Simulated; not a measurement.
A plane-wave DFT run (scalar-relativistic PAW potentials unless the input names others): input and command.

```yaml
crystal:
  lattice:
    - [2.5011862227, 0.0, 0.0]
    - [-1.2505931114, 2.1660908085, 0.0]
    - [0.0, 0.0, 29.8573475992]
  atoms:
    - { symbol: C, position: [0.3796542362, 0.6203365392, 0.1407083837] }
    - { symbol: C, position: [0.7129779783, 0.2870128466, 0.1406816949] }
    - { symbol: C, position: [0.4014881654, 0.598474971, 0.2539778499] }
    - { symbol: C, position: [0.0681520682, 0.9318110454, 0.2539919181] }
    - { symbol: C, position: [0.4465992926, 0.5533390532, 0.3676929969] }
    - { symbol: C, position: [0.779949449, 0.2199889327, 0.3676801998] }
    - { symbol: C, position: [0.4438477562, 0.5560906898, 0.481175229] }
    - { symbol: C, position: [0.1105075922, 0.8894308271, 0.4812281736] }
    - { symbol: C, position: [0.7696990002, 0.2302383252, 0.5943973192] }
    - { symbol: C, position: [0.1030140114, 0.8969233543, 0.5943501515] }
    - { symbol: C, position: [0.3857320137, 0.6142228158, 0.7077754361] }
    - { symbol: C, position: [0.7190545136, 0.2809003524, 0.7077729494] }
    - { symbol: C, position: [0.6728433621, 0.3272084695, 0.8217292001] }
    - { symbol: C, position: [1.0061802135, -0.006128396, 0.8217479641] }
basis:
  ecutwfc: 420
kpoints:
  mp_grid: { grid: [12, 12, 1] }
hamiltonian:
  xc: pbe
  dispersion: d3bj
scf:
  occupations: { method: gaussian, width: 0.05 }
  convergence: { dr2_threshold: 1.0e-16 }
  max_iter: 75
output:
  forces: true
  eigenvalues: true
efield:
  axis: 3
  dipole_correction: true
  ramp_width: 0.04
```

```bash
dft run input.yaml --threads 2 --pin off --max-ram 5120MiB --backend cpu --events-out ev --progress --plain --runs-dir out
```

Abridged log:
```
Basis set: ecut = 420 eV, 3129 PW (Γ), exchange–correlation on 36×36×400 points (8 copies of the dense FFT grid, shifted against one another)
Bands: 42, of which v1, the nominal top of the filled ones, is band 28 counted from 1 (27 counted from 0)
Symmetry: 1 space group operations
k-points: 74 of 144 (time reversal used)
SCF iter   1: F=—  HF=-3514.847386 eV  |F-HF|=—  |Δ(HF+E_count)|=         —  Δρ=2.79e-3  dr2=1.35e-2  ethr=1.77e-3  p=-0.001 e·Å  D=-8.09e-4 V/Å  ΔV_dip=0.02 eV  dr2_dipole=5.29e-3  V_vac-E_F(+/−)=4.61/4.58 eV  ⟨swp⟩=13.6  Hψ=21086  notcnv=0  defer=90
efield: sawtooth ramp at fractional position 0.9612 (placed from the atoms, in the widest stretch of the axis that holds none; the zero of the levels goes with the place), width 0.0400; the density the first Hamiltonian is built on has a dipole p = -0.001 e·Å; the dipole correction subtracts the counter field D = -8.09e-4 V/Å, which shifts the + side's vacuum level by +0.02 eV against the − side's; the planar-averaged density in the ramp window peaks in size at 2.4e-4 e/Å³
SCF iter   2: F=—  HF=-3514.847995 eV  |F-HF|=—  |Δ(HF+E_count)|=   6.09e-4  Δρ=9.73e-4  dr2=3.19e-3  ethr=2.41e-5  p=0.000 e·Å  D=3.19e-4 V/Å  ΔV_dip=-0.01 eV  dr2_dipole=6.28e-5  V_vac-E_F(+/−)=4.34/4.35 eV  ⟨swp⟩=3.0  Hψ=6497  notcnv=0  defer=540
SCF iter   3: F=—  HF=-3514.847442 eV  |F-HF|=—  |Δ(HF+E_count)|=   5.54e-4  Δρ=5.15e-4  dr2=1.02e-3  ethr=5.69e-6  p= 0.000 e·Å  D=-1.05e-4 V/Å  ΔV_dip=0.00 eV  dr2_dipole=9.47e-5  V_vac-E_F(+/−)=4.41/4.41 eV  ⟨swp⟩=2.2  Hψ=4656  notcnv=0  defer=539
SCF iter   4: F=—  HF=-3514.847244 eV  |F-HF|=—  |Δ(HF+E_count)|=   1.98e-4  Δρ=9.75e-5  dr2=3.54e-5  ethr=1.83e-6  p=0.000 e·Å  D=1.30e-4 V/Å  ΔV_dip= 0.00 eV  dr2_dipole=1.16e-5  V_vac-E_F(+/−)=4.40/4.41 eV  ⟨swp⟩=2.2  Hψ=3895  notcnv=0  defer=539
SCF iter   5: F=—  HF=-3514.847226 eV  |F-HF|=—  |Δ(HF+E_count)|=   1.77e-5  Δρ=5.14e-5  dr2=9.80e-6  ethr=6.32e-8  p=0.000 e·Å  D=1.23e-4 V/Å  ΔV_dip= 0.00 eV  dr2_dipole=4.66e-7  V_vac-E_F(+/−)=4.40/4.40 eV  ⟨swp⟩=2.1  Hψ=4363  notcnv=0  defer=539
SCF iter   6: F=—  HF=-3514.847225 eV  |F-HF|=—  |Δ(HF+E_count)|=   1.22e-6  Δρ=1.14e-5  dr2=4.75e-7  ethr=1.75e-8  p=0.000 e·Å  D=1.37e-4 V/Å  ΔV_dip= 0.00 eV  dr2_dipole=7.55e-8  V_vac-E_F(+/−)=4.40/4.40 eV  ⟨swp⟩=2.9  Hψ=4464  notcnv=0  defer=539
SCF iter   7: F=—  HF=-3514.847227 eV  |F-HF|=—  |Δ(HF+E_count)|=   2.00e-6  Δρ=5.73e-6  dr2=9.55e-8  ethr=8.49e-10  p=0.000 e·Å  D=1.52e-4 V/Å  ΔV_dip= 0.00 eV  dr2_dipole=3.14e-10  V_vac-E_F(+/−)=4.40/4.40 eV  ⟨swp⟩=2.9  Hψ=4871  notcnv=0  defer=532
SCF iter   8: F=—  HF=-3514.847227 eV  |F-HF|=—  |Δ(HF+E_count)|=   5.05e-8  Δρ=1.93e-6  dr2=6.14e-9  ethr=1.71e-10  p=0.000 e·Å  D=1.51e-4 V/Å  ΔV_dip= 0.00 eV  dr2_dipole=7.43e-10  V_vac-E_F(+/−)=4.40/4.40 eV  ⟨swp⟩=2.3  Hψ=3440  notcnv=0  defer=532
   ...
SCF iter  10: F=—  HF=-3514.847227 eV  |F-HF|=—  |Δ(HF+E_count)|=  6.43e-10  Δρ=2.11e-7  dr2=8.69e-11  ethr=1.29e-12  p=0.000 e·Å  D=1.51e-4 V/Å  ΔV_dip= 0.00 eV  dr2_dipole=1.71e-13  V_vac-E_F(+/−)=4.40/4.40 eV  ⟨swp⟩=2.7  Hψ=4463  notcnv=0  defer=532
SCF iter  11: F=—  HF=-3514.847227 eV  |F-HF|=—  |Δ(HF+E_count)|=  1.77e-11  Δρ=8.45e-8  dr2=9.11e-12  ethr=1.55e-13 (applied; sched 1.00e-12) p=0.000 e·Å  D=1.51e-4 V/Å  ΔV_dip= 0.00 eV  dr2_dipole=5.12e-15  V_vac-E_F(+/−)=4.40/4.40 eV  ⟨swp⟩=2.4  Hψ=4739  notcnv=0  defer=539
SCF iter  12: F=—  HF=-3514.847227 eV  |F-HF|=—  |Δ(HF+E_count)|=  1.00e-11  Δρ=3.37e-8  dr2=2.16e-12  ethr=1.63e-14 (applied; sched 1.00e-12) p=0.000 e·Å  D=1.51e-4 V/Å  ΔV_dip= 0.00 eV  dr2_dipole=3.62e-16  V_vac-E_F(+/−)=4.40/4.40 eV  ⟨swp⟩=2.0  Hψ=4617  notcnv=0  defer=539
SCF iter  13: F=—  HF=-3514.847227 eV  |F-HF|=—  |Δ(HF+E_count)|=  1.27e-11  Δρ=9.04e-9  dr2=8.85e-14  ethr=3.86e-15 (applied; sched 1.00e-12) p=0.000 e·Å  D=1.51e-4 V/Å  ΔV_dip= 0.00 eV  dr2_dipole=1.37e-14  V_vac-E_F(+/−)=4.40/4.40 eV  ⟨swp⟩=2.6  Hψ=4427  notcnv=0  defer=539
SCF iter  14: F=—  HF=-3514.847227 eV  |F-HF|=—  |Δ(HF+E_count)|=  1.09e-11  Δρ=3.30e-9  dr2=1.43e-14  ethr=1.58e-16 (applied; sched 1.00e-12) p=0.000 e·Å  D=1.51e-4 V/Å  ΔV_dip= 0.00 eV  dr2_dipole=4.38e-16  V_vac-E_F(+/−)=4.40/4.40 eV  ⟨swp⟩=2.1  Hψ=4714  notcnv=0  defer=539
SCF iter  15: F=—  HF=-3514.847227 eV  |F-HF|=—  |Δ(HF+E_count)|=  8.64e-12  Δρ=1.39e-9  dr2=3.45e-15  ethr=2.55e-17 (applied; sched 1.00e-12) p=0.000 e·Å  D=1.51e-4 V/Å  ΔV_dip= 0.00 eV  dr2_dipole=1.57e-15  V_vac-E_F(+/−)=4.40/4.40 eV  ⟨swp⟩=2.0  Hψ=4679  notcnv=0  defer=539
SCF iter  16: F=—  HF=-3514.847227 eV  |F-HF|=—  |Δ(HF+E_count)|=  6.82e-12  Δρ=3.75e-10  dr2=6.21e-16  ethr=6.16e-18 (applied; sched 1.00e-12) p=0.000 e·Å  D=1.51e-4 V/Å  ΔV_dip= 0.00 eV  dr2_dipole=4.57e-16  V_vac-E_F(+/−)=4.40/4.40 eV  ⟨swp⟩=2.0  Hψ=4287  notcnv=0  defer=539
SCF iter  17: F=-3514.847227 eV  HF=-3514.847227 eV  |F-HF|=4.55e-13  |Δ(HF+E_count)|=  3.64e-12  Δρ=1.56e-10  dr2=7.86e-17  ethr=1.00e-12  p=0.000 e·Å  D=1.51e-4 V/Å  ΔV_dip= 0.00 eV  dr2_dipole=8.07e-17  V_vac-E_F(+/−)=4.40/4.40 eV  ⟨swp⟩=22.7  Hψ=19450  notcnv=0
the search or the solves at the SCF's close seem to have found levels that the self-consistency loop had missed (the run counts 1). By its estimate they hold under 1e-12 electrons; where the run keeps them, the occupations were computed again with them
WARN: efield: at this solve's end the planar-averaged density reaches 6.83e-5 e/Å³ inside the ramp window [0.9277, 0.0347] (bound 1e-5 e/Å³); the window's nearer edge stands 3.16 Å from this solve's nearest atom along the axis. Its work functions, free energy, forces, stress, dipole, levels and responses can be off, and this figure does not tell by how much. A short vacuum, a low `basis.ecutwfc` or `basis.ecutrho_ratio` and negative occupations (`scf.occupations.method`) can put density there. See the manual's quickstart, § The vacuum guard
SCF 1 converged in 17 iterations: F = -3514.847227 eV  dr2 = 7.86e-17
SCF converged after 17 iterations
Free energy (F): -3514.847227 eV
Harris-Foulkes:  -3514.847227 eV  (|F-HF|=4.55e-13)
Internal energy: -3514.846237 eV  (E = F + TS)
E sigma→0 (E₀):  -3514.846732 eV
Entropy (-TS):   -0.000990 eV (-0.071 meV/atom)
Fermi energy:    4.299476 eV
Dipole field:    D = 0.000151 V/Å  (p = 0.000135 e·Å, saw-weighted, corrected)
Work function:   Φ+ = 4.3968 eV   Φ− = 4.4014 eV
Levels:          The Fermi level and band energies are counted from a zero that moves with the ramp; work functions are not
Vacuum region:   at the solve's end the planar-averaged density reaches 6.83e-5 e/Å³ inside the ramp window [0.9277, 0.0347] (bound 1e-5 e/Å³)
  E_disp       = -2.002774  (pairwise vdW)
--- Forces (eV/Å), atoms counted from 1 ---
  atom   1  C     -0.00063480     0.00036648    -0.00204139
  atom   2  C      0.00038816    -0.00022437     0.00104514
  atom   3  C     -0.00013418     0.00007719     0.00248032
  atom   4  C     -0.00144945     0.00083621     0.00040956
  atom   5  C      0.00112524    -0.00064872     0.00259190
  atom   6  C     -0.00079114     0.00045668     0.00170941
  atom   7  C      0.00004696    -0.00002693    -0.00033645
  atom   8  C     -0.00040363     0.00023288    -0.00235255
  atom   9  C     -0.00211220     0.00121912    -0.00136173
  atom  10  C      0.00172873    -0.00099819    -0.00133424
  atom  11  C      0.00122562    -0.00070790     0.00077829
  atom  12  C      0.00060912    -0.00035176     0.00092192
  atom  13  C      0.00113650    -0.00065515    -0.00126501
  atom  14  C     -0.00073492     0.00042446    -0.00124526
```

One setting here is needlessly strict: a threshold far tighter than needed (scf.convergence.dr2_threshold: not typed → 1e-16). It leaves the result as it was and can only cost iterations: the run converged in 17 SCF iterations with an energy at zero smearing within 0.01 meV/atom of the reference's, largest force 0.003 eV/Å, no gap on the mesh. A reference run on usual settings, whose relaxation ended at this geometry, converged, and the end of its own relaxation has largest force 0.003 eV/Å, no gap on the mesh.

Time: 42 s on 2 threads of Arm Neoverse V2, on a shared host, peak memory 0.61 GiB.